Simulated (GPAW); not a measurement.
# MoS2 in GPAW: settings compared

The runs below take MoS2 through dielectric tensor, hybrid scf, with PBE, GLLB-SC, RPBE, SCAN0.

Everything below comes from runs of GPAW 26.7.0. Logs are shortened: lines on timing, memory, paths and dates and some standing lists are left out, and cuts for length are marked. The log counts tension as positive stress, the text compression.

### 1 The slab as given

The cell holds a slab with vacuum, 3 atoms: a = 3.184 Å, b = 3.184 Å, c = 17.335 Å, α = 90.00°, β = 90.00°, γ = 120.00°.

### 2 Dielectric tensor, PBE

File run.py:

```python
import numpy as np
from ase import Atoms
from ase.dft.bandgap import bandgap
from ase.io import write
from gpaw import GPAW, PW
from gpaw.response.df import DielectricFunction

atoms = Atoms(['Mo', 'S', 'S'],
              cell=[[3.1841260822, 0.0, 0.0],
                    [-1.5920630411, 2.757534076, 0.0],
                    [0.0, 0.0, 17.33459995]],
              scaled_positions=[[0.0, 0.0, 0.0],
                                [0.3333333333, 0.6666666667, 0.91050702],
                                [0.3333333333, 0.6666666667, 0.08949298]],
              pbc=True)

calc = GPAW(mode=PW(450),
            xc='PBE',
            kpts={'size': (8, 8, 2), 'gamma': True},
            occupations={'name': 'fermi-dirac', 'width': 0.001},
            nbands=25,
            convergence={'density': 1e-06},
            maxiter=150,
            txt='gpaw.txt')
atoms.calc = calc
energy = atoms.get_potential_energy()
calc.write('gs.gpw')
write('result.traj', atoms)
print(f'Energy: {energy:.6f} eV')
print('Fermi level:', round(calc.get_fermi_level(), 4), 'eV')
print(f'Gap: {bandgap(calc)[0]:.4f} eV, direct: {bandgap(calc, direct=True)[0]:.4f} eV')

for size in [(17, 17, 3), (24, 24, 4)]:
    name = 'x'.join(str(n) for n in size)
    dense = calc.fixed_density(kpts={'size': size, 'gamma': True},
                               nbands=49, convergence={'bands': 43, 'eigenstates': 1e-7},
                               update_fermi_level=True, txt=f'dense-{name}.txt')
    dense.write(f'{name}.gpw', mode='all')
    df = DielectricFunction(f'{name}.gpw', frequencies=np.array([0.0]), hilbert=False, eta=0.001,
                            ecut=80, nbands=43, intraband=False, txt=f'df-{name}.txt')
    for xc in ['RPA', 'ALDA', 'Bootstrap']:
        for direction in ['x', 'y', 'z', [0, 1, 1], [1, 0, 1], [1, 1, 0]]:
            e0, e = df.get_macroscopic_dielectric_constant(xc=xc, direction=direction)
            print(f'{name} {xc} {direction}: {e0:.4f} without, {e:.4f} with local fields')
```

Potentials or basis: GPAW PAW data sets (gpaw-data 1.2.1), pw.

The run is started by

```
$ OMP_NUM_THREADS=1 python run.py
```

gpaw.txt:

```text
__  _  _
 | _ |_)|_||  |
 |__||  | ||/\| - 26.7.0

Input parameters:
  mode=PW(ecut=450.00000000000006),
  convergence={'density': 1e-06},
  kpts=MonkhorstPack(size=(8, 8, 2), gamma=True),
  maxiter=150,
  nbands=25,
  occupations=Occupations(name='fermi-dirac', width=0.001),
  xc=XC(name='PBE')

Diagonalizing LCAO Hamiltonian
Converting LCAO to pw mode

         S

         S

       Mo

Atoms  # Å, Bohr magnetons
|   | symbol |         x |        y |         z |    initial magnetic moments |
|---|--------|-----------|----------|-----------|-----------------------------|
| 0 |     Mo |  0.000000 | 0.000000 |  0.000000 | ( 0.0000,  0.0000,  0.0000) |
| 1 |      S | -0.000000 | 1.838356 | 15.783275 | ( 0.0000,  0.0000,  0.0000) |
| 2 |      S | -0.000000 | 1.838356 |  1.551325 | ( 0.0000,  0.0000,  0.0000) |

Unit cell  # Å
| periodic |         x |        y |         z |   lengths |     angles |
|----------|-----------|----------|-----------|-----------|------------|
|      yes |  3.184126 | 0.000000 |  0.000000 |  3.184126 |  90.000000 |
|      yes | -1.592063 | 2.757534 |  0.000000 |  3.184126 |  90.000000 |
|      yes |  0.000000 | 0.000000 | 17.334600 | 17.334600 | 120.000000 |

Number of symmetries: 12
Symmetry operations  # r_c * U_cc + t_c -> r_c
|    | kind |            matrix            |
|----|------|------------------------------|
|  0 |  σ   |  1, 1, 0,  0,-1, 0,  0, 0, 1 |
|  1 |  C2  |  1, 1, 0,  0,-1, 0,  0, 0,-1 |
|  2 |  E   |  1, 0, 0,  0, 1, 0,  0, 0, 1 |
|  3 |  σ   |  1, 0, 0,  0, 1, 0,  0, 0,-1 |
|  4 |  C3  |  0, 1, 0, -1,-1, 0,  0, 0, 1 |
|  5 |  S3  |  0, 1, 0, -1,-1, 0,  0, 0,-1 |
|  6 |  σ   |  0,-1, 0, -1, 0, 0,  0, 0, 1 |
|  7 |  C2  |  0,-1, 0, -1, 0, 0,  0, 0,-1 |
|  8 |  σ   | -1, 0, 0,  1, 1, 0,  0, 0, 1 |
|  9 |  C2  | -1, 0, 0,  1, 1, 0,  0, 0,-1 |
| 10 |  C3  | -1,-1, 0,  1, 0, 0,  0, 0, 1 |
| 11 |  S3  | -1,-1, 0,  1, 0, 0,  0, 0,-1 |

BZ-sampling:
  Number of BZ points: 128
  Number of IBZ points: 20

  Monkhorst-Pack size: [8, 8, 2]
  Monkhorst-Pack shift: [0.0625, 0.0625, 0.25]

K-points  # in reciprocal-cell coordinates
|     |                                coordinates |     weight |
|-----|--------------------------------------------|------------|
|   0 | (  0.00000000,   0.00000000,   0.00000000) | 0.00781250 |
|   1 | (  0.00000000,   0.00000000,   0.50000000) | 0.00781250 |
|   2 | (  0.12500000,   0.00000000,   0.00000000) | 0.04687500 |
|   3 | (  0.12500000,   0.00000000,   0.50000000) | 0.04687500 |
|   4 | (  0.25000000,  -0.12500000,   0.00000000) | 0.04687500 |
|   5 | (  0.25000000,  -0.12500000,   0.50000000) | 0.04687500 |
|   6 | (  0.25000000,   0.00000000,   0.00000000) | 0.04687500 |
|   7 | (  0.25000000,   0.00000000,   0.50000000) | 0.04687500 |
|   8 | (  0.37500000,  -0.12500000,   0.00000000) | 0.09375000 |
|   9 | (  0.37500000,  -0.12500000,   0.50000000) | 0.09375000 |
| ... |                                            |            |
|  19 | (  0.50000000,   0.50000000,   0.50000000) | 0.02343750 |

Plane wave coefficients: 3359
Cutoff: 450.00000000000006 eV

Spin-components: 1 (collinear spins)
Bands:           25
Projectors:      16
Spin-degeneracy: 2
Datatype:        complex128

Parallelization:
  kpt:    1
  domain: 1
  band:   1

Density:
  Valence electrons: 26.0
  Components: 1
  Grid points: [16 16 90]
  Charge: 0.0  # |e|

Potential:
  Grid points: [16 16 90]

species:
  Mo:
    name:    Molybdenum
    Z:       42.0
    valence: 14
    core:    28
    charge:  0.0  # [|e|]
    compensation charges:
      type: gauss
      rc: 0.38  # [Å]
      lmax: 2
    cutoffs:
      filter: 2.16  # [Å]
      core: 1.42  # [Å]
    projectors
    | kind |    occ | energy [eV] | rcut [Å] |
    |------|--------|-------------|----------|
    |   4s |  2.000 |     -64.307 |    1.238 |
    |   5s |  1.000 |      -4.084 |    1.238 |
    |   4p |  6.000 |     -38.491 |    1.296 |
    |   5p |  0.000 |      -1.044 |    1.296 |
    |   4d |  5.000 |      -3.754 |    1.296 |
    |    d |        |      23.458 |    1.296 |

    Using partial waves for Mo as LCAO basis

  S:
    name:    Sulfur
    Z:       16.0
    valence: 6
    core:    10
    charge:  0.0  # [|e|]
    compensation charges:
      type: gauss
      rc: 0.24  # [Å]
      lmax: 2
    cutoffs:
      filter: 1.77  # [Å]
      core: 1.66  # [Å]
    projectors
    | kind |    occ | energy [eV] | rcut [Å] |
    |------|--------|-------------|----------|
    |   3s |  2.000 |     -17.254 |    0.974 |
    |   3p |  4.000 |      -7.008 |    0.979 |
    |    s |        |       9.957 |    0.974 |
    |    p |        |      20.203 |    0.979 |
    |    d |        |       0.000 |    0.900 |

    Using partial waves for S as LCAO basis

Reference energy: -131849.312427  # eV

eigensolver:
  PPCG
  Converge bands: occupied
  niter=2

density mixing:
  MSR1-Mixer
  Pratt-step length: 0.05
  Maximum mixing coefficient: 0.75
  Old densities: 10
  SVD Regularization: 0.005
  Good broyden scale: 1.0
  Trust region scale: 1.0
  Backstep threshold: 4.0
  History deletion threshold: 6.0
  Fourier metric: weight=20.0, sigma=0.015

occupation numbers:
  Fermi-Dirac:
    width: 0.0010  # eV

poisson solver:
  ecut: 3600.0000000000005  # eV

xc functional:
  name: PBE with 2 nearest neighbor stencil

convergence criteria:
- Maximum integral of absolute [dens]ity change: 1e-06 electrons / valence electron
- Maximum [total energy] change in last 3 cyles: 0.0005 eV / valence electron
- Maximum integral of absolute [eigenst]ate change: 4e-08 eV^2 / valence electron
maximum number of iterations: 150

SCF iterations
|iter     | |      energy | eigst |  dens |
|---------|-|-------------|-------|-------|
|iter:   1| |  -23.775359 | +0.34 |       |
|iter:   2| |  -23.214962 | -1.32 | -0.97 |
|iter:   3| |  -22.121742 | -1.14 | -1.04 |
|iter:   4| |  -22.099388 | -2.18 | -1.50 |
|iter:   5| |  -22.102269 | -2.77 | -1.81 |
|iter:   6| |  -22.098490c| -3.51 | -2.20 |
|iter:   7| |  -22.098447c| -4.50 | -2.87 |
|iter:   8| |  -22.098442c| -5.53 | -3.41 |
|iter:   9| |  -22.098442c| -6.57 | -4.20 |
|iter:  10| |  -22.098442c| -7.43c| -4.81 |
|iter:  11| |  -22.098442c| -8.10c| -5.65 |
|iter:  12| |  -22.098442c| -8.41c| -6.31c|

Converged in 12 steps
Energy contributions relative to reference atoms: (reference = -131849.312427)

Energy contributions:
  Kinetic:          -1.240477
  Coulomb:          -5.179623
  Zero:             -0.177360
  External:          0.000000
  Xc:              -15.500982
  Entropy:          -0.000000
  Spinorbit:         0.000000
  ----------------------------
  Free energy:     -22.098442
  Extrapolated:    -22.098442

dipole moment: (-9.450977, -8.306578, -64.888916)  # |e|*Ang

Fermi level: 0.398
Eigenvalues  # (at kpt = [0.000, 0.000, 0.000])
| band index |      eig [eV] | occ [0-2] |
|------------|---------------|-----------|
|          0 |       -62.141 |     2.000 |
|        ... |               |           |
|          5 |       -13.992 |     2.000 |
|          6 |        -6.810 |     2.000 |
|          7 |        -3.867 |     2.000 |
|          8 |        -3.867 |     2.000 |
|          9 |        -2.948 |     2.000 |
|         10 |        -2.746 |     2.000 |
[... 8 lines left out ...]
|         19 |         4.984 |     0.000 |
|         20 |         5.611 |     0.000 |
|        ... |               |           |
|         24 |         9.540 |     0.000 |

Gap: 1.754 eV
Transition (v -> c):
  (s=0, k=0, n=12, [0.00, 0.00, 0.00]) -> (s=0, k=13, n=13, [0.38, 0.38, 0.50])
Direct/indirect transitions are different
Direct gap: 1.956 eV
Transition at: (s=0, k=12, n=12, [0.38, 0.38, 0.00])
# Writing to gs.gpw (mode='')
```

stdout:

```text
Energy: -22.098442 eV
Fermi level: 0.398 eV
Gap: 1.7538 eV, direct: 1.9556 eV
17x17x3 RPA x: 5.7499 without, 5.3803 with local fields
17x17x3 RPA y: 5.7499 without, 5.3803 with local fields
[... 23 lines left out ...]
24x24x4 ALDA y: 5.7497 without, 4.8809 with local fields
24x24x4 ALDA z: 3.3303 without, 0.4913 with local fields
24x24x4 ALDA [0, 1, 1]: 4.5400 without, 2.6861 with local fields
24x24x4 ALDA [1, 0, 1]: 4.5400 without, 2.6861 with local fields
24x24x4 ALDA [1, 1, 0]: 5.7497 without, 4.8809 with local fields
24x24x4 Bootstrap x: 5.7497 without, 6.1634 with local fields
24x24x4 Bootstrap y: 5.7497 without, 6.1634 with local fields
24x24x4 Bootstrap z: 3.3303 without, 1.5371 with local fields
24x24x4 Bootstrap [0, 1, 1]: 4.5400 without, 3.8986 with local fields
24x24x4 Bootstrap [1, 0, 1]: 4.5400 without, 3.8986 with local fields
24x24x4 Bootstrap [1, 1, 0]: 5.7497 without, 6.1634 with local fields
```

Run time: 28 min. Hardware: 1 thread of Intel Xeon at 2.50GHz (Skylake/Cascade Lake), shared host; peak memory 3 GiB.

Results:

| Quantity | Value |
| --- | --- |
| Free energy | -22.0984 eV |
| Band gap on the k mesh | 1.75 eV, indirect (least direct gap 1.96 eV) |
| Electronic dielectric tensor (diagonal) | 5.38, 5.38, 1.37 |

Electronic dielectric tensor:
```
5.38 0.00 0.00
0.00 5.38 0.00
0.00 0.00 1.37
```

Caveat: the long-wavelength limit can be off by several per cent where d states take part.

### 3 Dielectric tensor, GLLB-SC

File run.py:

```python
import numpy as np
from ase.dft.bandgap import bandgap
from ase.io import read, write
from gpaw import GPAW, PW
from gpaw.response.df import DielectricFunction

atoms = read('POSCAR')

calc = GPAW(mode=PW(500),
            xc='GLLBSC',
            kpts={'size': (8, 8, 2), 'gamma': True},
            occupations={'name': 'fermi-dirac', 'width': 0.001},
            nbands=25,
            convergence={'density': 1e-06},
            maxiter=150,
            txt='gpaw.txt')
atoms.calc = calc
energy = atoms.get_potential_energy()
calc.write('gs.gpw')
write('result.traj', atoms)
print('Fermi level:', round(calc.get_fermi_level(), 4), 'eV')
print(f'Gap: {bandgap(calc)[0]:.4f} eV, direct: {bandgap(calc, direct=True)[0]:.4f} eV')

for size in [(13, 13, 3)]:
    name = 'x'.join(str(n) for n in size)
    dense = calc.fixed_density(kpts={'size': size, 'gamma': True},
                               nbands=49, convergence={'bands': 43, 'eigenstates': 1e-7},
                               update_fermi_level=True, txt=f'dense-{name}.txt')
    dense.write(f'{name}.gpw', mode='all')
    df = DielectricFunction(f'{name}.gpw', frequencies=np.array([0.0]), hilbert=False, eta=0.001,
                            ecut=80, nbands=43, intraband=False, txt=f'df-{name}.txt')
    for xc in ['RPA']:
        for direction in ['x', 'y', 'z', [0, 1, 1], [1, 0, 1], [1, 1, 0]]:
            e0, e = df.get_macroscopic_dielectric_constant(xc=xc, direction=direction)
            print(f'{name} {xc} {direction}: {e0:.4f} without, {e:.4f} with local fields')
```

File POSCAR:

```
MoS2
1.0
    3.1841260822      0.0000000000      0.0000000000
   -1.5920630411      2.7575340760      0.0000000000
    0.0000000000      0.0000000000     17.3345999500
Mo S
1 2
Direct
    0.0000000000      0.0000000000      0.0000000000
    0.3333333333      0.6666666667      0.9105070200
    0.3333333333      0.6666666667      0.0894929800
```

Potentials or basis: the program's PAW data sets (release 1.2.1) made for this functional, pw.

The run is started by

```
$ OMP_NUM_THREADS=1 python run.py
```

gpaw.txt:

```text
___ ___ ___ _ _ _
 |   |   |_  | | | |
 | | | | | . | | | |
 |__ |  _|___|_____|  26.7.0
 |___|_|

Input parameters:
  convergence: {density: 1e-06}
  kpts: {gamma: True,
         size: (8, 8, 2)}
  maxiter: 150
  mode: {ecut: 500.0,
         name: pw}
  nbands: 25
  occupations: {name: fermi-dirac,
                width: 0.001}
  xc: GLLBSC

System changes: positions, numbers, cell, pbc, initial_charges, initial_magmoms

Initialize ...

species:
  Mo:
    name:    Molybdenum
    Z:       42.0
    valence: 14
    core:    28
    charge:  0.0  # [|e|]
    compensation charges:
      type: gauss
      rc: 0.38  # [Å]
      lmax: 2
    cutoffs:
      filter: 2.16  # [Å]
      core: 1.42  # [Å]
    projectors
    | kind |    occ | energy [eV] | rcut [Å] |
    |------|--------|-------------|----------|
    |   4s |  2.000 |     -65.802 |    1.238 |
    |   5s |  1.000 |      -6.523 |    1.238 |
    |   4p |  6.000 |     -40.247 |    1.296 |
    |   5p |  0.000 |      -2.799 |    1.296 |
    |   4d |  5.000 |      -6.061 |    1.296 |
    |    d |        |      21.151 |    1.296 |

    Using partial waves for Mo as LCAO basis

  S:
    name:    Sulfur
    Z:       16.0
    valence: 6
    core:    10
    charge:  0.0  # [|e|]
    compensation charges:
      type: gauss
      rc: 0.24  # [Å]
      lmax: 2
    cutoffs:
      filter: 1.77  # [Å]
      core: 1.66  # [Å]
    projectors
    | kind |    occ | energy [eV] | rcut [Å] |
    |------|--------|-------------|----------|
    |   3s |  2.000 |     -20.260 |    0.974 |
    |   3p |  4.000 |     -10.120 |    0.979 |
    |    s |        |       6.952 |    0.974 |
    |    p |        |      17.091 |    0.979 |
    |    d |        |       0.000 |    0.900 |

    Using partial waves for S as LCAO basis

Reference energy: -131753.570747  # eV

Spin-paired calculation

Convergence criteria:
 Maximum [total energy] change in last 3 cyles: 0.0005 eV / valence electron
 Maximum integral of absolute [dens]ity change: 1e-06 electrons / valence electron
 Maximum integral of absolute [eigenst]ate change: 4e-08 eV^2 / valence electron
 Maximum number of scf [iter]ations: 150
 (Square brackets indicate name in SCF output, whereas a 'c' in
 the SCF output indicates the quantity has converged.)

Symmetries present (total): 12

  ( 1  1  0)  ( 1  1  0)  ( 1  0  0)  ( 1  0  0)  ( 0  1  0)  ( 0  1  0)
  ( 0 -1  0)  ( 0 -1  0)  ( 0  1  0)  ( 0  1  0)  (-1 -1  0)  (-1 -1  0)
[... 29 lines left out ...]
    Improved wavefunction reuse through dual PAW basis

Occupation numbers: Fermi-Dirac:
  width: 0.0010  # eV

Eigensolver
   Davidson(niter=2)

Densities:
  Coarse grid: 18*18*90 grid
  Fine grid: 36*36*180 grid
  Total Charge: 0.000000

Density mixing:
  Method: separate
  Backend: msr1
  Linear mixing parameter: 0.05
  old densities: 10
  Width of damping distribution: 1.1
  Damping of long wavelength oscillations: 20

Hamiltonian:
  XC and Coulomb potentials evaluated on a 36*36*180 grid
  Using the GLLBSC Exchange-Correlation functional
  External potential:
    NoExternalPotential

XC parameters: GLLBSC functional being used consists of
  -----------------------------------------------------------------------
  | Weight | Module     | Description                                   |
  -----------------------------------------------------------------------
  |  1.000 | SCREENING  | GGA_X_PBE_SOL with 2 nearest neighbor stencil |
  |  1.000 | RESPONSE   | eps=0.0500 eV                                 |
  |  1.000 | XC         | GGA_C_PBE_SOL with 2 nearest neighbor stencil |
  -----------------------------------------------------------------------

Number of atoms: 3
Number of atomic orbitals: 21
Number of bands in calculation: 25
Number of valence electrons: 26
Bands to converge: occupied

... initialized

Initializing position-dependent things.

Density initialized from atomic densities
Creating initial wave functions:
  21 bands from LCAO basis set
  4 bands from random numbers

         S

         S

       Mo

Atomic positions and initial magnetic moments

Positions:
   0 Mo     0.000000    0.000000    0.000000    ( 0.0000,  0.0000,  0.0000)
   1 S     -0.000000    1.838356   15.783275    ( 0.0000,  0.0000,  0.0000)
   2 S     -0.000000    1.838356    1.551325    ( 0.0000,  0.0000,  0.0000)

Unit cell:
           periodic     x           y           z      points  spacing
  1. axis:    yes    3.184126    0.000000    0.000000    18     0.1532
  2. axis:    yes   -1.592063    2.757534    0.000000    18     0.1532
  3. axis:    yes    0.000000    0.000000   17.334600    90     0.1926

  Lengths:   3.184126   3.184126  17.334600
  Angles:   90.000000  90.000000 120.000000

Effective grid spacing dv^(1/3) = 0.1735

iter:   1   -27.408166
iter:   2   -26.053101   -0.55  -1.10
iter:   3   -24.770158   -1.16  -1.13
iter:   4   -24.512477   -1.70  -1.48
iter:   5   -24.236866   -2.37  -1.58
iter:   6   -24.067611   -2.72  -1.83
iter:   7   -24.068247   -3.27  -2.27
iter:   8   -24.064310c  -3.97  -2.34
iter:   9   -24.054736   -4.45  -2.65
iter:  10   -24.054055c  -5.16  -3.24
iter:  11   -24.053862c  -5.40  -3.36
iter:  12   -24.054042c  -6.12  -4.21
iter:  13   -24.054268c  -6.66  -4.34
iter:  14   -24.054336c  -7.12  -4.48
iter:  15   -24.054476c  -7.63c -5.13
iter:  16   -24.054397c  -8.16c -5.11
iter:  17   -24.054418c  -8.56c -5.75
iter:  18   -24.054426c  -8.97c -5.67
iter:  19   -24.054426c  -9.42c -6.40c

Converged after 19 iterations.

Dipole moment: (-3.366929, 1.943897, -0.000000) |e|*Ang

Energy contributions relative to reference atoms: (reference = -131753.570747)

Kinetic:        +31.223359
Potential:      -36.186190
External:        +0.000000
XC:             -18.958595
Entropy (-ST):   -0.000000
Local:           -0.133000
SIC:             +0.000000
--------------------------
Free energy:    -24.054426
Extrapolated:   -24.054426

GLLBSC response reference energy: -2.28668 eV (from HOMO)

Showing only first 2 kpts
 Kpt  Band  Eigenvalues  Occupancy
  0    11     -3.83698    2.00000
  0    12     -2.28669    2.00000
  0    13      0.55441    0.00000
  0    14      0.55441    0.00000

  1    11     -3.83699    2.00000
  1    12     -2.28671    2.00000
  1    13      0.55441    0.00000
  1    14      0.55441    0.00000

Fermi level: -1.58478

Gap: 1.800 eV
Transition (v -> c):
  (s=0, k=0, n=12, [0.00, 0.00, 0.00]) -> (s=0, k=13, n=13, [0.38, 0.38, 0.50])
Direct/indirect transitions are different
Direct gap: 1.976 eV
Transition at: (s=0, k=12, n=12, [0.38, 0.38, 0.00])
Writing to gs.gpw (mode='')
```

stdout:

```text
Fermi level: -1.5848 eV
Gap: 1.7999 eV, direct: 1.9759 eV
13x13x3 RPA x: 5.5091 without, 5.1582 with local fields
13x13x3 RPA y: 5.5091 without, 5.1582 with local fields
13x13x3 RPA z: 3.2249 without, 1.3484 with local fields
13x13x3 RPA [0, 1, 1]: 4.3670 without, 3.2533 with local fields
13x13x3 RPA [1, 0, 1]: 4.3670 without, 3.2533 with local fields
13x13x3 RPA [1, 1, 0]: 5.5091 without, 5.1582 with local fields
```

Wall time 9.1 min (1 thread of Intel Xeon at 2.50GHz (Skylake/Cascade Lake), shared host); peak memory 0.56 GiB.

What came out:

```yaml
Band_gap_on_the_k_mesh_Kohn-Sham_part_alone: 1.80 eV, indirect (least direct gap 1.98 eV)
Electronic_dielectric_tensor_diagonal: 5.16, 5.16, 1.35
```

Electronic dielectric tensor:
```
5.16 0.00 0.00
0.00 5.16 0.00
0.00 0.00 1.35
```

Caveat: a model potential gives levels but no total energy; the long-wavelength limit can be off by several per cent where d states take part; response on these states lacks terms of the Hamiltonian.

(Continued in part 2 of 2.)
